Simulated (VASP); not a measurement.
# HgS: molecular dynamics with a thermostat

HgS, F-43m (no. 216), 8 atoms in the cell. PBE, molecular dynamics; PAW potentials Hg, S (PBE set).

Ensemble: Nose-Hoover chain; Target temperature (K): 600.

## Input

INCAR:
```
SYSTEM = HgS
GGA      = PE             ! functional
PREC     = Normal         ! precision mode
ENCUT    = 260            ! plane-wave cutoff, eV
EDIFF    = 1E-6           ! SCF threshold, eV
NELMIN   = 4            
NELM     = 60             ! most SCF steps
ALGO     = Normal         ! electronic algorithm
LREAL    = Auto         
LASPH    = .True.         ! aspherical terms in the spheres
ISMEAR   = 0              ! smearing method
SIGMA    = 0.05           ! smearing width, eV
ISYM     = 0            
LWAVE    = .False.        ! write WAVECAR
LCHARG   = .False.        ! write CHGCAR
IBRION   = 0              ! ionic algorithm
NSW      = 60             ! ionic steps
POTIM    = 2.0            ! step
TEBEG    = 600          
ISIF     = 2              ! what is computed and relaxed
RANDOM_SEED= 732267 0 0   
MDALGO   = 4            
NHC_NCHAINS= 3            
NHC_PERIOD= 30           
KPAR     = 2             
```

KPOINTS:
```
k-points
0
Monkhorst-Pack
  2 2 2
```

POSCAR:
```
HgS
1.0
    5.8517000000      0.0000000000      0.0000000000
    0.0000000000      5.8517000000      0.0000000000
    0.0000000000      0.0000000000      5.8517000000
Hg S
4 4
Direct
    0.0000000000      0.0000000000      0.0000000000
    0.0000000000      0.5000000000      0.5000000000
    0.5000000000      0.0000000000      0.5000000000
    0.5000000000      0.5000000000      0.0000000000
    0.2500000000      0.2500000000      0.2500000000
    0.2500000000      0.7500000000      0.7500000000
    0.7500000000      0.2500000000      0.7500000000
    0.7500000000      0.7500000000      0.2500000000
```

Commands:
```
cat potpaw_PBE.64/Hg/POTCAR potpaw_PBE.64/S/POTCAR > POTCAR
mpirun -np 2 vasp_std > vasp.out
```

## Result

- Mean temperature (K): 559
- Rise of the mean potential energy above the start (meV/atom): 25.1
- Electronic steps per ionic step after the first: 4.1

Course of the run:

| Time (fs) | Temperature (K) | Potential energy less the first (meV/atom) |
|---|---|---|
| 2 | 600 | 0.0 |
| 12 | 535 | 7.4 |
| 20 | 428 | 19.8 |
| 30 | 329 | 31.9 |
| 38 | 332 | 32.8 |
| 48 | 431 | 24.8 |
| 56 | 529 | 17.9 |
| 66 | 595 | 17.6 |
| 74 | 586 | 25.0 |
| 84 | 559 | 36.4 |
| 92 | 590 | 39.6 |
| 102 | 710 | 35.0 |
| 110 | 823 | 29.3 |
| 120 | 918 | 25.5 |

REPORT:
```
MDALGO =   4
           NHC_NCHAINS =   3
            NHC_PERIOD =    30
            NHC_NRESPA =    1
                NHC_NS =  1
               SCALING =       0
                 CNEXP =     9.000   14.000
           RANDOM_SEED =            732267                0                0

   original number of atomic DOF:         21
   number of independent constraints:      0
   number of active DOF:                  21

========================================
         MD step No.       1
========================================

  Atomic velocities initialized by STEP_tb

  >Nose-Hoover_chains
                       xs       vs(fs^-1)
   nhc_s>   0.86424696E-10   0.17283139E-09
   nhc_s>  -0.13889371E-03  -0.27779707E-03
   nhc_s>  -0.13888889E-03  -0.27773919E-03

  >Energies
                    E_tot             E_pot             E_kin               EPS                ES
   e_b>   -0.17210531E+02   -0.17753426E+02    0.54289564E+00    0.14361312E-04   -0.14362465E-04

  >Temperature
               T_sim     T_inst
   tmprt>    600.000    600.000

           RANDOM_SEED =            732267               48                0

[... steps left out ...]

========================================
         MD step No.      60
========================================

  >Nose-Hoover_chains
                       xs       vs(fs^-1)
   nhc_s>  -0.46340943E+00  -0.24712303E-02
   nhc_s>  -0.12898194E+00   0.22055736E-01
   nhc_s>  -0.15338788E+01  -0.21076924E-01

  >Energies
                    E_tot             E_pot             E_kin               EPS                ES
   e_b>   -0.17210167E+02   -0.17549822E+02    0.83024447E+00    0.98553067E-01   -0.58914268E+00

  >Temperature
               T_sim     T_inst
   tmprt>    600.000    917.574

           RANDOM_SEED =            732267               48                0
```

OSZICAR:
```
N       E                     dE             d eps       ncg     rms          rms(c)
DAV:   1     0.362089603870E+03    0.36209E+03   -0.23871E+04   344   0.884E+02
DAV:   2     0.564392323136E+00   -0.36153E+03   -0.35500E+03   388   0.274E+02
DAV:   3    -0.193624570676E+02   -0.19927E+02   -0.19807E+02   432   0.636E+01
DAV:   4    -0.196209309448E+02   -0.25847E+00   -0.25814E+00   397   0.749E+00
DAV:   5    -0.196253896589E+02   -0.44587E-02   -0.44568E-02   394   0.934E-01    0.216E+01
DAV:   6    -0.177600110559E+02    0.18654E+01   -0.43795E+00   461   0.176E+01    0.163E+01
DAV:   7    -0.177970473405E+02   -0.37036E-01   -0.22051E+00   350   0.623E+00    0.589E+00
DAV:   8    -0.177554057314E+02    0.41642E-01   -0.38335E-01   429   0.456E+00    0.106E+00
DAV:   9    -0.177532670238E+02    0.21387E-02   -0.43372E-02   391   0.183E+00    0.293E-01
DAV:  10    -0.177533627894E+02   -0.95766E-04   -0.19578E-03   362   0.219E-01    0.151E-01
DAV:  11    -0.177533862376E+02   -0.23448E-04   -0.73737E-05   385   0.569E-02    0.167E-01
DAV:  12    -0.177534373197E+02   -0.51082E-04   -0.57870E-04   408   0.158E-01    0.121E-01
[... left out ...]
     58 T=   890. E= -.17205014E+02 F= -.17543420E+02 E0= -.17543420E+02  EK= 0.81018E+00 SP= -.58E+00 SK= 0.10E+00
     59 T=   906. E= -.17205611E+02 F= -.17547771E+02 E0= -.17547771E+02  EK= 0.82393E+00 SP= -.58E+00 SK= 0.10E+00
[... last step whole ...]
       N       E                     dE             d eps       ncg     rms          rms(c)
DAV:   1    -0.175498122542E+02   -0.20409E-02   -0.94598E-03   516   0.112E+00    0.123E-02
DAV:   2    -0.175498220968E+02   -0.98426E-05   -0.10669E-04   344   0.483E-02    0.905E-03
DAV:   3    -0.175498220216E+02    0.75187E-07   -0.10024E-06   232   0.611E-03    0.551E-03
DAV:   4    -0.175498219195E+02    0.10205E-06   -0.16081E-07   199   0.226E-03
     60 T=   918. E= -.17206221E+02 F= -.17549822E+02 E0= -.17549822E+02  EK= 0.83419E+00 SP= -.59E+00 SK= 0.99E-01
```

Limits: 120 fs of 8 atoms are too short for converged averages.

VASP 6.6.1 took 124 s on 2 cores (Intel Xeon Platinum 8375C @ 2.90GHz (Ice Lake)), a shared host.
